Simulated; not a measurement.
**Diffusion barrier of Cu in SnO2**

Aim: the barrier when interstitial Cu hops to an equivalent place in SnO2, in a supercell of 12 host sites. The ends are relaxed and joined by a climbing-image nudged elastic band.

Program: an electronic-structure code. Level of theory: DFT PBE, scalar-relativistic, plane waves, PAW. These are calculated values, not measurements.

1 further run of the same task is left out (set aside as unsound or not needed).

## 1. The starting structure

The structure is tetragonal, space group P4_2/mnm (No. 136). The conventional cell has a = 4.827 Å, b = 4.827 Å, c = 3.238 Å, α = 90.00°, β = 90.00°, γ = 90.00°. Sn (site symmetry mmm) is surrounded by 6 O at 2.09 Å. O (site symmetry m2m) has 3 Sn at 2.09 Å in its first shell of neighbours.

Coordinates:

```
Sn O
1.0
     4.82719    0.00000    0.00000
     0.00000    4.82719    0.00000
     0.00000    0.00000    3.23815
Sn O
2 4
Direct
  0.50000 0.50000 0.50000
  0.00000 0.00000 0.00000
  0.19342 0.80658 0.50000
  0.80658 0.19342 0.50000
  0.30658 0.30658 0.00000
  0.69342 0.69342 0.00000
```

It goes back to an entry of the Materials Project.

It is the result of an earlier relaxation at this level (volume 12.58 Å³/atom; gap on the mesh: 0.68 eV).

## 2. The defect cell, relaxed

The supercell's rows are 0 1 -1; 0 -1 -1; -1 0 1 in vectors of the relaxed cell. Atom 13 is the Cu that will move.

File input.yaml:

```yaml
crystal:
  lattice:
    - [0.0, 4.827190347, -3.2381522497]
    - [0.0, -4.827190347, -3.2381522497]
    - [-4.827190347, 0.0, 3.2381522497]
  atoms:
    - { symbol: Sn, position: [0.25, 0.75, 0.5] }
    - { symbol: Sn, position: [0.75, 0.25, 0.5] }
    - { symbol: Sn, position: [0.0, 0.0, 1.0] }
    - { symbol: Sn, position: [0.5, 0.5, 1.0] }
    - { symbol: O, position: [0.5565765234, 0.75, 0.8065765234] }
    - { symbol: O, position: [0.0565765234, 0.25, 0.8065765234] }
    - { symbol: O, position: [0.9434234766, 0.75, 0.1934234766] }
    - { symbol: O, position: [0.4434234766, 0.25, 0.1934234766] }
    - { symbol: O, position: [0.5, 0.1934234766, 0.6934234766] }
    - { symbol: O, position: [0.0, 0.6934234766, 0.6934234766] }
    - { symbol: O, position: [0.5, 0.8065765234, 0.3065765234] }
    - { symbol: O, position: [0.0, 0.3065765234, 0.3065765234] }
    - { symbol: Cu, position: [0.1077942806, 0.6190321624, 0.0137738574], spin: 1.0 }
basis:
  ecutwfc: 420
  xc_grid: 2
kpoints:
  mp_grid: { grid: [3, 3, 3], shift: [0.0, 0.0, 0.0] }
hamiltonian:
  xc: pbe
scf:
  occupations: { method: gaussian, width: 0.02 }
output:
  forces: true
  stress: false
  eigenvalues: true
  populations: true
magnetization:
  spin_polarized: true
relax:
  adjacent_minimum: "off"
  f_tol: 0.02
  max_steps: 60
```

Launch:

```sh
$ dft run input.yaml --threads 4 --pin off --max-ram 10240MiB --backend cpu --events-out ev --progress --plain --runs-dir out
```

Standard output, shortened:

```text
Warning: RAYON_NUM_THREADS=4 ignored (pool sized by the plan → 4); use --threads N
[...]
Pseudopotentials: kind: paw
Pseudopotential: Sn, paw, valence charge 14, recommended cutoff 420 eV (normal), Sn.paw
Pseudopotential: O, paw, valence charge 6, recommended cutoff 420 eV (normal), O.paw
Pseudopotential: Cu, paw, valence charge 19, recommended cutoff 420 eV (normal), Cu.paw
Functional definition: PBE
[...]
Crystal: 13 atoms, lattice volume = 150.909 Å³
Basis set: ecut = 420 eV, 2975 PW (Γ), exchange–correlation on 80×80×80 points (8 copies of the dense FFT grid, shifted against one another)
Bands: 75, of which v1, the nominal top of the filled ones, is band 62 counted from 1 (61 counted from 0)
Symmetry: 1 space group operations
Space group: P1 (ITA 1), of the structure as read, at distance tolerance 5.3e-5 Å
Magnetic group: BNS 1.1 (UNI 1), of the structure as read, at distance tolerance 5.3e-5 Å
k-points: 14 of 27 (time reversal used)
[...]
Starting moments: Σ|m| = 1 μB on 1 of 13 sites
[...]
SCF iter   1: F=—  HF=-35259.458951 eV  |F-HF|=—  |Δ(HF+E_count)|=         —  Δρ=7.46e-2 (↑3.76e-2 ↓7.46e-2)  dr2=1.09e1  dr2_m=2.02e0  M=0.027 μB ∫|m|=0.095 μB  β_m=0.30  ethr=3.10e-3  ⟨swp⟩=6.0  Hψ=8162  notcnv=0  defer=12
[...]
spin=Collinear: Resta preconditioning applied to the charge; magnetization (m = ρ↑ − ρ↓) channel mixes plain (no charge-response kernel on spin).
[...]
spin-set hold released at iteration 7 (site moments contracting): the magnetisation degrees of freedom join the quasi-Newton model from the next iteration; the mixer history was flushed
[...]
WARN: the starting moments were not kept: the SCF closed with an absolute magnetisation of 1.8e-4 μB, where they sum to 1 μB in size (1 site). That is at most 0.1 of that sum. Measured as dr2_m measures the in/out step, that magnetisation stands 3.8e-9 eV from none, at or under the [...]
relax step   1: F+E_penalty+E_count = -35256.82346844 eV  Δ(F+E_penalty+E_count) = +0.000e0 eV  max|allowed force component| = 2.648e0 eV/Å  Δτ_max = 0.0000 Å  (13 SCF iters, dr2 threshold 1.00e-5 eV, accepted)
[...]
relax step   2: F+E_penalty+E_count = -35257.50723543 eV  Δ(F+E_penalty+E_count) = -6.838e-1 eV  max|allowed force component| = 1.269e0 eV/Å  Δτ_max = 0.0946 Å  (7 SCF iters, dr2 threshold 1.00e-4 eV, accepted)
[...]
relax step   3: F+E_penalty+E_count = -35257.70781996 eV  Δ(F+E_penalty+E_count) = -2.006e-1 eV  max|allowed force component| = 3.297e-1 eV/Å  Δτ_max = 0.0721 Å  (7 SCF iters, dr2 threshold 1.00e-4 eV, accepted)
SCF iter   1: F=—  HF=-35257.746205 eV  |F-HF|=—  |Δ(HF+E_count)|=         —  Δρ=1.39e-2 (↑1.38e-2 ↓1.39e-2)  dr2=1.86e-1  dr2_m=1.72e-1  M=-0.000 μB ∫|m|=0.016 μB  β_m=0.30  ethr=1.57e-3  ⟨swp⟩=4.9  Hψ=5516  notcnv=0  defer=138
[...]
spin=Collinear: Resta preconditioning applied to the charge; magnetization (m = ρ↑ − ρ↓) channel mixes plain (no charge-response kernel on spin).
```

## 3. More of the same log: Cu interstitial, charge +0, atoms relaxed

The log, continued, shortened:

```text
SCF iter   2: F=—  HF=-35257.757202 eV  |F-HF|=—  |Δ(HF+E_count)|=   1.10e-2  Δρ=9.72e-3 (↑9.72e-3 ↓9.44e-3)  dr2=8.02e-2  dr2_m=8.46e-2  M=-0.000 μB ∫|m|=0.012 μB  β_m=0.58  ethr=1.51e-4  ⟨swp⟩=2.0  Hψ=2732  notcnv=0  defer=206
[...]
relax step   4: F+E_penalty+E_count = -35257.77821544 eV  Δ(F+E_penalty+E_count) = -7.040e-2 eV  max|allowed force component| = 6.883e-2 eV/Å  Δτ_max = 0.0950 Å  (9 SCF iters, dr2 threshold 7.34e-6 eV, accepted)
[...]
relax step   5: F+E_penalty+E_count = -35257.78030322 eV  Δ(F+E_penalty+E_count) = -2.088e-3 eV  max|allowed force component| = 9.830e-3 eV/Å  Δτ_max = 0.0126 Å  (9 SCF iters, accepted)
SCF converged after 9 iterations
Magnetization: -0.0000 μB (61.5000 up, 61.5000 down)
Absolute magnetization: 0.0000 μB (∫|ρ↑−ρ↓|, with the PAW one-centre terms)
Spin contamination: 0.0000 ħ² per cell (⟨S²⟩ above its minimum at these occupations)
[...]
    - { symbol: O, position: [0.5267426701315323, 0.20001498832983136, 0.7059599720486558] }
    - { symbol: O, position: [-0.038121449123356604, 0.6856864283313685, 0.6747877737775122] }
    - { symbol: O, position: [0.5110778728589558, 0.789013337890312, 0.32735487604458186] }
    - { symbol: O, position: [-0.0058217518929730185, 0.3227336979484564, 0.2960741237516245] }
    - { symbol: Cu, position: [0.12354072744852734, 0.6243618303521565, 0.0010438075631746828] }
--- Löwdin populations: 13 sites ---
  site symbol       q [e]    m [muB]
     0     Sn     12.4133    -0.0000
     1     Sn     12.4135    -0.0000
     2     Sn     12.4133    -0.0000
     3     Sn     12.4135    -0.0000
     4      O      6.8028    -0.0000
     5      O      6.8114     0.0000
     6      O      6.8114     0.0000
     7      O      6.8028    -0.0000
     8      O      6.8028     0.0000
     9      O      6.8114    -0.0000
    10      O      6.8114    -0.0000
    11      O      6.8028     0.0000
    12     Cu     18.2718    -0.0000
  spilling = 0.005022 (of n_electrons = 123.000000)
```

Wall time 30 s (4 threads of Intel Xeon 6975P-C (Granite Rapids), shared host); peak memory 0.78 GiB.

Relaxation path:

```
step  energy from step 1 (eV/cell)  largest force component (eV/Å)
   1                        0.0000                          2.6481
   2                       -0.6838                          1.2687
   3                       -0.8844                          0.3297
   4                       -0.9547                          0.0688
   5                       -0.9568                          0.0098
```

Step 1 is the start.

The largest move, 0.19 Å, is shared by several atoms, O10 among them.

## 4. The band, a jump of 1.62 Å

The first end is the relaxed cell above; the second is its image under a symmetry operation of the host.

File input.yaml:

```yaml
crystal:
  lattice:
    - [0.0, 4.827190347, -3.2381522497]
    - [0.0, -4.827190347, -3.2381522497]
    - [-4.827190347, 0.0, 3.2381522497]
  atoms:
    - { symbol: Sn, position: [0.2560704475, 0.7692610415, 0.534721809] }
    - { symbol: Sn, position: [0.7318151128, 0.2241099811, 0.4653035026] }
    - { symbol: Sn, position: [-0.0191814505, 0.0181515909, 0.9895793314] }
    - { symbol: Sn, position: [0.5258658735, 0.4939642983, 1.0104206686] }
    - { symbol: O, position: [0.5482369505, 0.7559220264, 0.8276810542] }
    - { symbol: O, position: [0.0624543883, 0.2388737833, 0.7770293832] }
    - { symbol: O, position: [0.9591756386, 0.7881695893, 0.2229348442] }
    - { symbol: O, position: [0.4254903465, 0.223289744, 0.1723297669] }
    - { symbol: O, position: [0.5266865571, 0.2018300102, 0.704890854] }
    - { symbol: O, position: [-0.0381775621, 0.6875014502, 0.6737186558] }
    - { symbol: O, position: [0.5110217599, 0.7908283598, 0.326285758] }
    - { symbol: O, position: [-0.0058778649, 0.3245487198, 0.2950050057] }
    - { symbol: Cu, position: [0.1234846145, 0.6261768523, -2.53104e-05] }
basis:
  ecutwfc: 420
  xc_grid: 2
kpoints:
  mp_grid: { grid: [3, 3, 3], shift: [0.0, 0.0, 0.0] }
hamiltonian:
  xc: pbe
scf:
  occupations: { method: gaussian, width: 0.02 }
output:
  forces: true
neb:
  images: 3
  f_tol: 0.05
  max_iterations: 70
  order_check: false
  final_atoms:
    - { symbol: Sn, position: [0.2439295525, 0.7307389585, 0.465278191] }
    - { symbol: Sn, position: [0.7681848872, 0.2758900189, 0.5346964974] }
    - { symbol: Sn, position: [-0.0258658735, 0.0060357017, 0.9895793314] }
    - { symbol: Sn, position: [0.5191814505, 0.4818484091, 1.0104206686] }
    - { symbol: O, position: [0.5408243614, 0.7118304107, 0.7770651558] }
    - { symbol: O, position: [0.0745096535, 0.276710256, 0.8276702331] }
    - { symbol: O, position: [0.9517630495, 0.7440779736, 0.1723189458] }
    - { symbol: O, position: [0.4375456117, 0.2611262167, 0.2229706168] }
    - { symbol: O, position: [0.5058778649, 0.1754512802, 0.7049949943] }
    - { symbol: O, position: [-0.0110217599, 0.7091716402, 0.673714242] }
    - { symbol: O, position: [0.5381775621, 0.8124985498, 0.3262813442] }
    - { symbol: O, position: [-0.0266865571, 0.2981699898, 0.295109146] }
    - { symbol: Cu, position: [0.3765153855, 0.8738231477, 2.53104e-05] }
```

Launch:

```sh
$ dft run input.yaml --threads 4 --pin off --max-ram 10240MiB --backend cpu --events-out ev --progress --plain --runs-dir out
```

Standard output, shortened:

```text
Warning: neb: disabling space-group detection — the band's intermediate images generally break the endpoint symmetry, so no spatial operation reduces the k-mesh or symmetrises the density, except that a semilocal band can use its path's symmetry ahead of convergence; time reversal is [...]
Warning: RAYON_NUM_THREADS=4 ignored (pool sized by the plan → 4); use --threads N
[...]
[... 5 set-up lines as earlier in the session ...]
[...]
parallel-image band execution: 3 concurrent image workers
NEB image 0
Crystal: 13 atoms, lattice volume = 150.909 Å³
Basis set: ecut = 420 eV, 2975 PW (Γ), exchange–correlation on 80×80×80 points (8 copies of the dense FFT grid, shifted against one another)
Bands: 75, of which v1, the nominal top of the filled ones, is band 62 counted from 1 (61 counted from 0)
[... 1 set-up line as earlier in the session ...]
k-points: 14 of 27 (time reversal used)
[...]
SCF iter   1: F=—  HF=-35257.782918 eV  |F-HF|=—  |Δ(HF+E_count)|=         —  Δρ=4.49e-3  dr2=2.58e-2  ethr=1.77e-3  ⟨swp⟩=6.1  Hψ=4201  notcnv=0  defer=7
[...]
NSCF: frozen V_eff on 14 k-points
NEB image 4
[...]
NSCF: frozen V_eff on 14 k-points
NEB end point (image 0): max|allowed force component| = 9.814e-3 eV/Å (the criterion of neb.relax_end_points is 1.000e-2)
NEB end point (image 4): max|allowed force component| = 9.814e-3 eV/Å (the criterion of neb.relax_end_points is 1.000e-2)
NEB image 1
[...]
NEB image 2
[...]
NEB image 3
[...]
NEB iter   1: max|band force component| = 8.530e-1 eV/Å  barrier→ = 0.2797 eV  barrier← = 0.2797 eV  Δτ_max = 0.0385 Å  (38 SCF iters)
NEB image 1
[...]
NEB image 2
[...]
NEB image 3
[...]
SCF iter   6: F=—  HF=-35257.674107 eV  |F-HF|=—  |Δ(HF+E_count)|=   1.27e-5  Δρ=2.81e-5  dr2=8.46e-7  ethr=7.20e-9  ⟨swp⟩=2.0  Hψ=1738  notcnv=0  defer=25
```

## 5. The log goes on: climbing-image band for the jump of Cu by 1.62 Å

The log, continued, shortened:

```text
SCF iter   7: F=—  HF=-35257.674107 eV  |F-HF|=—  |Δ(HF+E_count)|=   2.95e-8  Δρ=9.65e-6  dr2=1.11e-7  ethr=6.87e-10  ⟨swp⟩=2.6  Hψ=1738  notcnv=0  defer=25
[...]
NEB iter   2: max|band force component| = 2.916e-1 eV/Å  barrier→ = 0.2229 eV  barrier← = 0.2229 eV  CI = image 2  Δτ_max = 0.0551 Å  (23 SCF iters)
[...]
NEB iter   4: max|band force component| = 6.629e-2 eV/Å  barrier→ = 0.1943 eV  barrier← = 0.1943 eV  CI = image 2  Δτ_max = 0.0145 Å  (21 SCF iters)
[...]
NEB iter   5: max|band force component| = 3.117e-2 eV/Å  barrier→ = 0.1940 eV  barrier← = 0.1940 eV  CI = image 2  Δτ_max = 0.0000 Å  (20 SCF iters)
SCF converged after 6 iterations
Free energy (F): -35257.586347 eV
[...]
E sigma→0 (E₀):  -35257.586014 eV
Entropy (-TS):   -0.000666 eV (-0.051 meV/atom)
Fermi energy:    13.723054 eV
[...]
--- Forces (eV/Å), atoms counted from 1 ---
[...]
    - { symbol: Sn, position: [-0.03495548164385376, 0.01658197608515488, 0.9816403346789933] }
    - { symbol: Sn, position: [0.5349554997071411, 0.48341803614755996, 1.0183596841809996] }
    - { symbol: O, position: [0.536564777326088, 0.7208109255155029, 0.7962337557943022] }
    - { symbol: O, position: [0.0754275679637123, 0.25966508954938994, 0.7962434939003357] }
    - { symbol: O, position: [0.9634352387627534, 0.7791890854455481, 0.20376625788528083] }
    - { symbol: O, position: [0.42457245144031014, 0.2403349167382522, 0.20375652135217182] }
    - { symbol: O, position: [0.5327551638167853, 0.18656331790681882, 0.7193188548109021] }
    - { symbol: O, position: [-0.03159079012049486, 0.6987644276419146, 0.6671731170552598] }
    - { symbol: O, position: [0.5315907519495795, 0.8012355541754003, 0.3328268508362222] }
    - { symbol: O, position: [-0.03275518042315861, 0.3134366817639032, 0.28068114198524446] }
    - { symbol: Cu, position: [0.2499999931437088, 0.7499999998686908, -2.4199682864578248e-8] }
```

Wall time 48 s (4 threads of Intel Xeon 6975P-C (Granite Rapids), shared host); peak memory 1.1 GiB.

## 6. What the band shows

Images 0 and 4 are the ends. Energies count from image 0; the path length is the program's own measure over all atoms.

```
image  path (Å)  energy (eV)    Cu13 x y z (Å)  band force (eV/Å)
    0     0.000       0.0000  0.00 -2.43 -2.43                  -
    1     0.471       0.0813  0.00 -2.42 -2.79              0.031
   2*     0.942       0.1940  0.00 -2.41 -3.24              0.020
    3     1.414       0.0813  0.00 -2.41 -3.69              0.031
    4     1.885       0.0000  0.00 -2.40 -4.05                  -
```

The star marks the climbing image.

image, energy (eV) and a bar:
```
        0      0.000 
        1      0.081 #############
        2      0.194 ##############################
        3      0.081 #############
        4      0.000
```

The top of the band by iteration:

```
iteration  highest image above image 0 (eV)  largest band force (eV/Å)
        1                            0.2797                      0.853
        2                            0.2229                      0.292
        3                            0.1985                      0.079
        4                            0.1943                      0.066
        5                            0.1940                      0.031
```

Positions of all images (Å):

```xyz
13
Lattice="0.000 4.827 -3.238 0.000 -4.827 -3.238 -4.827 0.000 3.238" Properties=species:S:1:pos:R:3 pbc="T T T" image=0 dE=0.0000
Sn   -2.581   -2.477   -1.589
Sn   -2.246    2.451   -1.589
Sn   -4.777   -0.180    3.208
Sn   -4.877    0.154   -0.030
O    -3.995   -1.003   -1.543
O    -3.751   -0.852    1.540
O    -1.076    0.825   -4.936
O    -0.832    0.976   -1.543
O    -3.403    1.568   -0.077
O    -3.252   -3.503    0.079
O    -1.575   -1.351   -3.159
O    -1.424   -1.595   -0.077
Cu    0.000   -2.427   -2.428
13
Lattice="0.000 4.827 -3.238 0.000 -4.827 -3.238 -4.827 0.000 3.238" Properties=species:S:1:pos:R:3 pbc="T T T" image=1 dE=0.0813
Sn   -2.496   -2.427   -1.595
Sn   -2.331    2.414   -1.595
Sn   -4.744   -0.234    3.211
Sn   -4.910    0.221   -0.027
O    -3.902   -0.920   -1.510
O    -3.799   -0.880    1.494
O    -1.029    0.867   -4.982
O    -0.925    0.907   -1.510
O    -3.464    1.649   -0.023
O    -3.227   -3.525    0.020
O    -1.600   -1.316   -3.218
O    -1.363   -1.662   -0.023
Cu    0.000   -2.420   -2.789
13
Lattice="0.000 4.827 -3.238 0.000 -4.827 -3.238 -4.827 0.000 3.238" Properties=species:S:1:pos:R:3 pbc="T T T" image=2 dE=0.1940
Sn   -2.414   -2.414   -1.619
Sn   -2.414    2.414   -1.619
Sn   -4.739   -0.249    3.238
Sn   -4.916    0.249    0.000
O    -3.844   -0.889   -1.493
O    -3.844   -0.889    1.493
O    -0.984    0.889   -4.983
O    -0.984    0.889   -1.493
O    -3.472    1.671    0.000
O    -3.221   -3.526    0.000
O    -1.607   -1.302   -3.238
O    -1.355   -1.671    0.000
Cu    0.000   -2.414   -3.238
13
Lattice="0.000 4.827 -3.238 0.000 -4.827 -3.238 -4.827 0.000 3.238" Properties=species:S:1:pos:R:3 pbc="T T T" image=3 dE=0.0813
Sn   -2.331   -2.400   -1.643
Sn   -2.496    2.413   -1.643
Sn   -4.744   -0.221    3.265
Sn   -4.910    0.234    0.027
O    -3.799   -0.867   -1.494
O    -3.902   -0.907    1.510
O    -0.926    0.920   -4.966
O    -1.029    0.880   -1.494
O    -3.464    1.662    0.023
O    -3.227   -3.511   -0.020
O    -1.600   -1.303   -3.258
O    -1.363   -1.649    0.023
Cu    0.000   -2.407   -3.687
13
Lattice="0.000 4.827 -3.238 0.000 -4.827 -3.238 -4.827 0.000 3.238" Properties=species:S:1:pos:R:3 pbc="T T T" image=4 dE=0.0000
Sn   -2.246   -2.350   -1.649
Sn   -2.581    2.376   -1.649
Sn   -4.777   -0.154    3.269
Sn   -4.877    0.180    0.030
O    -3.751   -0.825   -1.540
O    -3.995   -0.976    1.543
O    -0.832    1.003   -4.933
O    -1.076    0.852   -1.540
O    -3.403    1.595    0.077
O    -3.252   -3.477   -0.079
O    -1.575   -1.324   -3.317
O    -1.425   -1.568    0.077
Cu    0.000   -2.401   -4.049
```

## 7. What came out

| quantity | value |
| --- | --- |
| barrier forwards | 0.19 eV |
| barrier backwards | 0.19 eV |
| second end relative to first | 0.000 eV |
| highest image | 2 of 0 to 4, climbing |
| band iterations | 5 |
| neighbours of Cu at the start; at the top | 4 O at 2.04 Å, 4 Sn at 2.71 Å; 2 O at 1.95 Å, 4 O at 2.35 Å, 2 Sn at 2.66 Å |

The barrier from the first end is 0.19 eV, 8 times kT at 300 K; with a typical attempt rate of 10^13 per second that is roughly 10^10 events a second. The ends differ by 1 meV at most. The input switches the test of curvatures off, so the top was not shown to be a first-order saddle. The small cell leaves errors of about a tenth of an eV. A spin-polarised run here lost its starting moments, which speaks against magnetism, though one start doesn't rule it out.
